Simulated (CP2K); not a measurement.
ScS:

```
Sc S
1.0
     3.65291    0.00000    0.00000
     1.82646    3.16352    0.00000
     1.82646    1.05451    2.98259
Sc S
1 1
Cartesian
  3.6529 2.1090 1.4913
  0.0000 0.0000 0.0000
```

Base run:

- Program: CP2K 2026.2
- Functional: LDA
- Potentials or basis: POTENTIAL_UZH Sc GTH-PBE-q11, S GTH-PBE-q6; TZVP-MOLOPT-PBE-GTH basis
- Density cutoff: 9184 eV
- k mesh: 9 × 9 × 9
- Occupations: fermi-dirac, width 0.05 eV
- Spin: no spin polarisation

Its results: band gap on the k mesh none (metal or under the smearing width); pressure -3.5 GPa.

**Question.** The run is repeated on the same cell with these changes: functional from LDA to PBEsol. What comes out?

**Answer.** Band gap on the k mesh none (metal or under the smearing width); pressure -1.0 GPa.

PBEsol binds less tightly than LDA, so the same cell stands under more pressure.

Caveats: the potentials were made for another functional, which shifts forces and pressure; the basis of atomic orbitals isn't converged, which shifts pressures, moduli and gaps.

Timing: of two timed runs behind this (inputs of 2 atoms), the shorter needed 55 s of wall time and the longer 57 s, on one thread of Arm Neoverse V2. Launch command: `OMP_NUM_THREADS=1 cp2k.psmp -i scs_charges.inp -o scs_charges.out`. The hosts were shared, so the times are rough.
